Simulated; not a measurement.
# TiSi (Amm2): settings compared, part 2 of 2

The steps go on from the part before.

### Step 5. Single point, PBE

Input file input.yaml:

```yaml
crystal:
  lattice:
    - [3.798949, 0.0, 0.0]
    - [0.0, 1.806697, 2.139481]
    - [0.0, -1.806697, 2.139481]
  atoms:
    - { symbol: Ti, position: [0.0, 0.044836, 0.044836] }
    - { symbol: Si, position: [0.5, 0.556664, 0.556664] }
hamiltonian:
  xc: pbe
  pseudopotentials: { kind: paw }
kpoints:
  mp_grid: { grid: [7, 10, 10] }
scf:
  occupations: { method: gaussian, width: 0.013 }
output:
  forces: true
  stress: true
  eigenvalues: true
```

Potentials or basis: built-in PAW.

The run is started by

```
$ dft run input.yaml --threads 2 --pin off --max-ram 5632MiB --backend cpu --events-out ev --progress --plain --runs-dir out
```

The program printed:

```text
Warning: RAYON_NUM_THREADS=2 ignored (pool sized by the plan → 2); use --threads N
Engine: dft, aarch64-unknown-linux-gnu
Pseudopotentials: kind: paw
Pseudopotential: Ti, paw, valence charge 12, recommended cutoff 420 eV (normal), Ti.paw
Pseudopotential: Si, paw, valence charge 4, recommended cutoff 420 eV (normal), Si.paw
Functional definition: PBE
  parameter kappa = 0.804
  parameter beta = 0.06672455060314922
  exchange = pbe_x(kappa = kappa, mu = beta*pi^2/3)
  correlation = pbe_c(beta = beta)
Crystal: 2 atoms, lattice volume = 29.369 Å³
Basis set: ecut = 420 eV, 573 PW (Γ), exchange–correlation on 54×40×40 points (8 copies of the dense FFT grid, shifted against one another)
Bands: 12, of which v1, the nominal top of the filled ones, is band 8 counted from 1 (7 counted from 0)
Symmetry: 4 space group operations
Space group: Amm2 (ITA 38), of the structure as read, at distance tolerance 3.1e-5 Å
k-points: 124 of 700 (time reversal used)
Non-local potential: Ti, projectors of the file, l = 0: 3, l = 1: 2, l = 2: 3, l = 3: 1
Non-local potential: Si, projectors of the file, l = 0: 2, l = 1: 2, l = 2: 2
PAW form: soft (Blöchl's): semilocal exchange-correlation on the pseudo side does not see the compensation charge
PAW one-centre angular grid: Ti, 590 points (default); XC on 64 Gauss nodes
PAW one-centre angular grid: Si, 110 points (default); XC on 64 Gauss nodes
Initial density: superposition of atomic densities (neutral atoms: chi_scale 0, normalization atom), corrected by the library's trained network
Initial wavefunctions: pseudopotential atomic-orbital guess
Functional: x = pbe(κ = 0.804, μ = 0.2195149727645171), c = pbe(β = 0.06672455060314922)
SCF iter   1: F=—  HF=-3136.542727 eV  |F-HF|=—  |Δ(HF+E_count)|=         —  Δρ=4.49e-3  dr2=4.63e-3  ethr=1.77e-3  ⟨swp⟩=5.1  Hψ=8194  notcnv=0
preconditioner: auto → none  [metal: Δε(μ)=0.009 eV  Ē_g=6.187 eV  σ=0.013 eV  W_gap=0.36  n_scr=6 (ndim 8)  ℏωp=19.4 eV  f_vac=0.000  D(μ)=2.54/eV (n_scr^D=28)  sad-step TF]
SCF iter   2: F=—  HF=-3136.541834 eV  |F-HF|=—  |Δ(HF+E_count)|=   8.93e-4  Δρ=2.49e-3  dr2=1.75e-3  ethr=2.89e-5  ⟨swp⟩=2.0  Hψ=2956  notcnv=0  defer=10
SCF iter   3: F=—  HF=-3136.541606 eV  |F-HF|=—  |Δ(HF+E_count)|=   2.28e-4  Δρ=2.56e-4  dr2=3.47e-5  ethr=1.10e-5  ⟨swp⟩=2.3  Hψ=2362  notcnv=0  defer=10
SCF iter   4: F=—  HF=-3136.541559 eV  |F-HF|=—  |Δ(HF+E_count)|=   4.76e-5  Δρ=6.44e-5  dr2=9.34e-7  ethr=2.17e-7  ⟨swp⟩=2.0  Hψ=1954  notcnv=0  defer=10
iter 5 did not close the SCF: its close was put off for the readings that it lacked (scf_convergence_deferred on its scf_iter line)
SCF iter   5: F=-3136.541559 eV  HF=-3136.541559 eV  |F-HF|=3.23e-8  |Δ(HF+E_count)|=   4.41e-8  Δρ=1.57e-5  dr2=6.06e-8  ethr=5.84e-9  ⟨swp⟩=2.1  Hψ=2041  notcnv=0  defer=10
SCF iter   6: F=-3136.541559 eV  HF=-3136.541559 eV  |F-HF|=2.16e-10  |Δ(HF+E_count)|=   2.68e-9  Δρ=2.52e-6  dr2=1.11e-9  ethr=3.79e-10  ⟨swp⟩=2.4  Hψ=4724  notcnv=0
SCF 1 converged in 6 iterations: F = -3136.541559 eV  dr2 = 1.11e-9
SCF converged after 6 iterations
Free energy (F): -3136.541559 eV
Harris-Foulkes:  -3136.541559 eV  (|F-HF|=2.16e-10)
Internal energy: -3136.541359 eV  (E = F + TS)
E sigma→0 (E₀):  -3136.541459 eV
Entropy (-TS):   -0.000199 eV (-0.100 meV/atom)
Fermi energy:    13.238259 eV
--- Per-component energies (eV) ---
  E_band       = -129.631162
  E_kinetic    = 316.500269
  E_local      = -959.754223  (includes V_loc(G=0)·N_el)
  E_nonlocal   = 33.810632
  E_hartree    = 412.621590
  E_xc         = -154.661498
  E_vxc        = -171.432071  (∫ρ·V_xc dr)
  E_paw        = -1560.701564  (= ΣΔE_a)
  E_vpaw       = -173.999275  (= ΣTr[D̂ρ^β])
  E_aug_tail   = 0.000140  (compensation charges beyond the density's cutoff)
  E_ewald      = -1224.356707
  E_smearing   = -0.000199  (= −TS)
  E_closure    = 0.000000  (closes the sum)
  Σ components = -3136.541559   (vs F -3136.541559, Δ=0.00e0)
--- Forces (eV/Å), atoms counted from 1 ---
  atom   1  Ti    -0.00000000     0.00000000     0.04596188
  atom   2  Si     0.00000000    -0.00000000    -0.04596113
  max |Σ_I F_I| component: 7.51e-7 eV/Å
--- Stress (GPa, compression-positive) ---
        0.472651      -0.000000      -0.000000
       -0.000000       0.084707       0.000000
       -0.000000       0.000000      -0.951361
  P = ⅓ Tr σ = -0.1313 GPa (-1.313 kbar)
--- Band table (eV; the first three rows and the last of 124) ---
  k-point 0: bands = ["-43.3903", "-19.8072", "-19.4048", "-19.2922", "1.6185", "10.9254", "11.6753", "12.2135", "14.9156", "15.6463", "16.1149", "18.4178"]
  k-point 1: bands = ["-43.3839", "-19.8006", "-19.4340", "-19.3125", "1.8188", "11.0777", "11.5322", "12.1945", "15.1064", "15.6843", "15.8957", "17.3483"]
  k-point 2: bands = ["-43.3672", "-19.7835", "-19.5484", "-19.3261", "2.4091", "11.1991", "11.3188", "11.9024", "15.4123", "15.5117", "15.8831", "15.9988"]
  k-point 123: bands = ["-43.2605", "-19.8330", "-19.7557", "-19.7055", "8.4644", "9.1400", "10.0801", "10.5029", "14.9277", "15.4175", "16.6245", "17.3836"]
```

It took 2.6 s on 2 threads of Arm Neoverse V1, shared host; peak memory 0.34 GiB.

Results:

```yaml
Free_energy: -3136.5416 eV
Pressure: -0.1 GPa
Largest_force: 0.046 eV/Å
Band_gap_on_the_k_mesh: none (metal or under the smearing width)
```

Forces in eV/Å, atoms in the order of the input:
```
Ti   0.000  0.000  0.046
Si   0.000  0.000 -0.046
```

Levels at points of the mesh, in eV from the Fermi level:
```
             k point  band 4  band 5  band 6  band 7  band 8  band 9  band 10  band 11  band 12
  (0.00, 0.00, 0.00)  -32.53  -11.62   -2.31   -1.56   -1.02    1.68     2.41     2.88     5.18
 (0.00, 0.00, -0.50)  -32.55   -7.56   -6.22   -2.76   -0.82    1.78     2.35     4.26     4.88
(0.00, -0.50, -0.50)  -32.92   -5.79   -3.76   -1.32   -1.21   -0.79    -0.20     2.98     3.19
```

### Step 6. Single point, PBE

input.yaml: that of step 5 with these lines changed.

```diff
@@ -14,3 +14,3 @@
 scf:
-  occupations: { method: gaussian, width: 0.013 }
+  occupations: { method: gaussian, width: 0.014 }
 output:
@@ -19 +19,5 @@
   eigenvalues: true
+  write_density: true
+  write_potential: true
+  elf: true
+  volumetric_format: npy
```

Potentials or basis: built-in PAW.

The run is started by

```
$ dft run input.yaml --threads 2 --pin off --max-ram 5632MiB --backend cpu --events-out ev --progress --plain --runs-dir out
```

It took 3.5 s on 2 threads of Arm Neoverse V1, shared host; peak memory 0.35 GiB.

The run converged. Its results:

* Free energy: -3136.5416 eV
* Pressure: -0.1 GPa
* Largest force: 0.046 eV/Å
* Band gap on the k mesh: none (metal or under the smearing width)

Forces on the atoms (eV/Å):
```
Ti   0.000  0.000  0.046
Si   0.000  0.000 -0.046
```

Stress tensor (GPa, compression positive):
```
 0.47  0.00  0.00
 0.00  0.09  0.00
 0.00  0.00 -0.95
```

Levels at points of the mesh, in eV from the Fermi level:
```csv
k point,band 6,band 7,band 8,band 9,band 10,band 11
"(0.00, 0.00, 0.00)",-2.31,-1.56,-1.02,1.68,2.41,2.88
"(0.00, 0.00, -0.50)",-6.22,-2.76,-0.82,1.78,2.35,4.26
"(0.00, -0.50, -0.50)",-3.76,-1.32,-1.21,-0.79,-0.20,2.98
```

### Step 7. Summary

| task | level | cell | smearing | gap on the mesh (eV) | pressure (GPa) | relaxed volume (Å³/atom) | largest force (eV/Å) |
| --- | --- | --- | --- | --- | --- | --- | --- |
| relaxation of cell and atoms | revPBE | relaxed | fermi-dirac 0.05 eV | none | 0.0 | 14.86 | - |
| relaxation of cell and atoms | BLYP | relaxed | fermi-dirac 0.05 eV | none | 0.0 | 15.47 | - |
| single point | PBE | as given | gaussian 0.012 eV | none | -0.1 | - | 0.05 |
| single point | PBE | as given | gaussian 0.013 eV | none | -0.1 | - | 0.05 |
| single point | PBE | as given | gaussian 0.014 eV | none | -0.1 | - | 0.05 |

Alike in all rows: potentials or basis built-in PAW; no spin polarisation; k mesh 7 × 10 × 10; cutoff (eV) 420.

Every run on the cell as given and a fine mesh finds a metal.

Caveats: the plane-wave basis is chosen anew once the cell has moved, so the energies of steps on either side of that aren't comparable (some runs); the PAW data sets come from PBE, with cores solved anew for the run's functional, which leaves a small shift of forces and pressure (some runs).

Absolute energies hang on the potentials; compare differences alone.
